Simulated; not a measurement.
Vacancy hop by nudged elastic band: LaP

Input:

```yaml
crystal:
  lattice:
    - [0.0, 5.983924, 5.983924]
    - [5.983924, 0.0, 5.983924]
    - [5.983924, 5.983924, 0.0]
  atoms:
    - { symbol: La, position: [-0.00444861, 0.0040765, 0.00191866] }
    - { symbol: P, position: [0.25285565, 0.25170336, 0.24696911] }
    - { symbol: La, position: [-0.00069366, -0.00288375, 0.49850252] }
    - { symbol: P, position: [0.2500816, 0.25327911, 0.74813666] }
    - { symbol: P, position: [0.24775897, 0.75175, 0.25125344] }
    - { symbol: La, position: [0.00285448, 0.49712116, 0.49785264] }
    - { symbol: P, position: [0.24833317, 0.7486444, 0.75248131] }
    - { symbol: La, position: [0.49468194, 0.00328098, -0.00157075] }
    - { symbol: P, position: [0.75043575, 0.25023516, 0.25043703] }
    - { symbol: La, position: [0.50386663, -0.00606868, 0.49424222] }
    - { symbol: P, position: [0.75066193, 0.2437449, 0.75104596] }
    - { symbol: La, position: [0.49573393, 0.49741683, 0.00183894] }
    - { symbol: P, position: [0.7511921, 0.74911279, 0.24844921] }
    - { symbol: La, position: [0.49839711, 0.49776093, 0.49992942] }
    - { symbol: P, position: [0.75284504, 0.75116419, 0.74576681] }
kpoints:
  mp_grid: { grid: [2, 2, 2] }
magnetization:
  spin_polarized: false
scf:
  occupations: { method: fermi_dirac, width: 0.05 }
hamiltonian:
  pseudopotentials: { kind: paw }
  xc: pbe
basis:
  ecutwfc: 420
neb:
  images: 3
  relax_end_points: true
  climbing: true
  f_tol: 0.05
  max_iterations: 40
  order_check: false
  final_atoms:
    - { symbol: La, position: [-0.00444861, 0.0040765, 0.00191866] }
    - { symbol: P, position: [0.25285565, 0.25170336, 0.24696911] }
    - { symbol: La, position: [-0.00292349, 0.50000598, 0.00155363] }
    - { symbol: P, position: [0.2500816, 0.25327911, 0.74813666] }
    - { symbol: P, position: [0.24775897, 0.75175, 0.25125344] }
    - { symbol: La, position: [0.00285448, 0.49712116, 0.49785264] }
    - { symbol: P, position: [0.24833317, 0.7486444, 0.75248131] }
    - { symbol: La, position: [0.49468194, 0.00328098, -0.00157075] }
    - { symbol: P, position: [0.75043575, 0.25023516, 0.25043703] }
    - { symbol: La, position: [0.50386663, -0.00606868, 0.49424222] }
    - { symbol: P, position: [0.75066193, 0.2437449, 0.75104596] }
    - { symbol: La, position: [0.49573393, 0.49741683, 0.00183894] }
    - { symbol: P, position: [0.7511921, 0.74911279, 0.24844921] }
    - { symbol: La, position: [0.49839711, 0.49776093, 0.49992942] }
    - { symbol: P, position: [0.75284504, 0.75116419, 0.74576681] }
```

The command:

```bash
dft run input.yaml --threads 4 --pin off --max-ram 8192MiB --backend cpu --events-out ev --progress --plain --runs-dir out
```

Origin of the cell: a database entry, scaled a little.

The cell is 2×2×2 cells of LaP with one La taken out; atom 3 (La) hops into the empty site, 4.23 Å away before the end points are relaxed. All atoms were shaken by about 0.02 Å first.

Output (shortened):

```
Warning: neb: disabling space-group detection — the band's intermediate images generally break the endpoint symmetry, so no spatial operation reduces the k-mesh or symmetrises the density, ex […]
Pseudopotentials: kind: paw
Pseudopotential: La, paw, valence charge 11, recommended cutoff 420 eV (normal), La.paw
Pseudopotential: P, paw, valence charge 5, recommended cutoff 420 eV (normal), P.paw
Functional definition: PBE
  exchange = pbe_x(kappa = kappa, mu = beta*pi^2/3)
  correlation = pbe_c(beta = beta)
parallel-image band execution: 3 concurrent image workers
NEB image 0
Crystal: 15 atoms, lattice volume = 428.537 Å³
Basis set: ecut = 420 eV, 8363 PW (Γ), exchange–correlation on 120×120×120 points (8 copies of the dense FFT grid, shifted against one another)
Bands: 74, of which v1, the nominal top of the filled ones, is band 59 counted from 1 (58 counted from 0)
[… 6 lines left out …]
Initial density: superposition of atomic densities (neutral atoms: chi_scale 0, normalization atom), corrected by the library's trained network
Functional: x = pbe(κ = 0.804, μ = 0.219515), c = pbe(β = 0.066725)
SCF iter   1: F=—  HF=-49814.162375 eV  Δρ=2.49e-3  dr2=5.13e-2  defer=6
SCF iter   2: F=—  HF=-49814.147311 eV  Δρ=1.04e-3  dr2=8.14e-3  defer=41
SCF iter   3: F=—  HF=-49814.146498 eV  Δρ=2.21e-4  dr2=3.03e-4  defer=41
[… 2 lines left out …]
SCF iter   6: F=—  HF=-49814.146896 eV  Δρ=1.17e-5  dr2=1.07e-6  defer=41
SCF iter   7: F=—  HF=-49814.146898 eV  Δρ=3.43e-6  dr2=1.60e-7  defer=41
SCF iter   8: F=-49814.146898 eV  HF=-49814.146898 eV  Δρ=1.44e-6  dr2=2.20e-8
NEB iter   1: max|band force component| = 5.147e0 eV/Å  barrier→ = 6.1841 eV  barrier← = 6.1841 eV  Δτ_max = 0.2000 Å  (47 SCF iters)
NEB iter   2: max|band force component| = 2.381e0 eV/Å  barrier→ = 3.1791 eV  barrier← = 3.1792 eV  Δτ_max = 0.1566 Å  (32 SCF iters)
NEB iter   3: max|band force component| = 1.010e0 eV/Å  barrier→ = 2.3618 eV  barrier← = 2.3618 eV  Δτ_max = 0.1192 Å  (27 SCF iters)
NEB iter   4: max|band force component| = 2.154e-1 eV/Å  barrier→ = 2.0692 eV  barrier← = 2.0692 eV  CI = image 2  Δτ_max = 0.0789 Å  (26 SCF iters)
NEB iter   5: max|band force component| = 9.035e-2 eV/Å  barrier→ = 2.0196 eV  barrier← = 2.0196 eV  CI = image 2  Δτ_max = 0.0156 Å  (24 SCF iters)
NEB iter   6: max|band force component| = 2.092e-2 eV/Å  barrier→ = 2.0175 eV  barrier← = 2.0175 eV  CI = image 2  Δτ_max = 0.0000 Å  (20 SCF iters)
--- NEB band (5 images, 6 band iterations, 176 SCF iterations, 62 more in tests of the images' electronic states and relaxations of end points) ---
  forward barrier  = 2.017466 eV
  backward barrier = 2.017483 eV
  lagrangian_above_aufbau_ev (what the smearing adds, to first order; not taken off the barriers): saddle image -0.058446 eV, end points -0.050923 and -0.050944 eV
  climbing image's point = of an order that was not read
  energies are F+E_penalty+E_count in eV, relative to image 0
  image     s (Å)  Δ vs image 0  max|band force component| (eV/Å)
      0    0.0000      0.000000                                 —
      1    1.2186      1.028831                          1.254e-2
  *   2    2.4372      2.017466                          2.092e-2
      3    3.6561      1.028220                          1.259e-2
      4    4.8750     -0.000017                                 —
```

The converged band:

```tsv
image	path over all atoms (Å)	ΔF (eV)	La x	y	z (Å)
0	0.00	0.000	2.98	2.98	-0.01
1	1.22	1.029	2.98	2.32	0.66
2	2.44	2.017	2.98	1.49	1.49
3	3.66	1.028	2.98	0.65	2.32
4	4.87	0.000	2.99	-0.01	2.99
```

Relaxed start, forces in eV/Å:

```xyz
15
Lattice="0.000 5.984 5.984 5.984 0.000 5.984 5.984 5.984 0.000" Properties=species:S:1:pos:R:3:forces:R:3 pbc="T T T" image=0
La   -0.010   -0.010   -0.008    0.003    0.005   -0.001
P     2.982    3.077    2.988    0.003    0.003   -0.001
La    2.983    2.985   -0.008   -0.002   -0.002    0.001
P     5.884    5.977    2.987   -0.004    0.000   -0.001
P     5.974    2.987    5.979    0.001   -0.001    0.001
La    5.974    2.982    2.982    0.000    0.000    0.004
P     8.966    5.979    6.073    0.001    0.001    0.003
La   -0.008    2.982    2.982   -0.002    0.002    0.002
P     2.982    5.979    5.888    0.000    0.000   -0.003
La    2.984    5.977    2.987   -0.002   -0.002   -0.001
P     5.975    8.971    5.979   -0.004    0.000    0.000
La    2.983    2.984    5.976    0.001   -0.001   -0.002
P     6.069    5.977    8.971    0.001    0.001    0.000
La    5.975    5.975    5.976    0.001   -0.002    0.000
P     8.966    8.877    8.972    0.002   -0.003   -0.001
```

Highest image (2), forces in eV/Å:

```xyz
15
Lattice="0.000 5.984 5.984 5.984 0.000 5.984 5.984 5.984 0.000" Properties=species:S:1:pos:R:3:forces:R:3 pbc="T T T" image=2
La   -0.138   -0.139   -0.138   -0.006    0.001    0.001
P     2.984    3.405    3.406    0.000    0.003    0.003
La    2.984    1.489    1.490    0.000   -0.003   -0.003
P     6.107    6.167    2.796    0.006    0.005   -0.004
P     6.107    2.795    6.168    0.006   -0.004    0.005
La    6.107    3.117    3.118    0.008   -0.002   -0.002
P     8.968    5.907    5.909    0.000    0.007    0.007
La   -0.138    3.117    3.118   -0.008   -0.002   -0.002
P     2.984    5.557    5.558    0.000   -0.002   -0.002
La    2.984    6.161    2.802    0.000    0.021   -0.020
P     5.845    8.779    6.168   -0.006   -0.004    0.005
La    2.984    2.801    6.162    0.000   -0.020    0.021
P     5.845    6.167    8.780   -0.006    0.005   -0.004
La    6.107    5.845    5.846    0.006    0.001    0.001
P     8.968    9.038    9.039    0.000   -0.006   -0.006
```

Relaxed end, forces in eV/Å:

```xyz
15
Lattice="0.000 5.984 5.984 5.984 0.000 5.984 5.984 5.984 0.000" Properties=species:S:1:pos:R:3:forces:R:3 pbc="T T T" image=4
La   -0.007   -0.007   -0.007   -0.001    0.000    0.000
P     2.986    2.985    3.080    0.000    0.001    0.001
La    2.986   -0.009    2.987   -0.001    0.000   -0.001
P     5.979    5.979    2.987   -0.001    0.000    0.000
P     5.884    2.987    5.978   -0.001   -0.001    0.000
La    5.977    2.983    2.984    0.001    0.000    0.000
P     8.969    6.069    5.980    0.001    0.002   -0.001
La   -0.006    2.983    2.984    0.000    0.001    0.000
P     2.985    5.885    5.980    0.001   -0.002   -0.002
La    2.985    5.975    2.985    0.000    0.000    0.000
P     6.069    8.971    5.977    0.002   -0.002    0.001
La    2.985    2.984    5.979    0.001    0.000    0.000
P     5.979    5.979    8.971    0.000    0.000    0.001
La    5.977    5.977    5.976    0.001    0.000    0.001
P     8.970    8.969    8.879   -0.001    0.000   -0.002
```

Barrier of this path: 2.02 eV forwards, 2.02 eV backwards, after 6 band iterations.

Caveats: no moments, though an odd count or open d shells may carry them; no spin-orbit coupling, though heavy elements are present; the k mesh is coarse if the cell is a metal; a small cell with a neutral vacancy and no spin, whose shape can make like sites unlike; the cell is held at a rescaled volume, and strain moves barriers; the hop was drawn among near neighbours and need not be the easiest path; few images and a loose tolerance, and neither the top nor the ends were tested for their order.

The run took 2.2 min on 4 threads of Arm Neoverse V2 (shared host), peak memory 1.9 GiB, from the program's own first density.
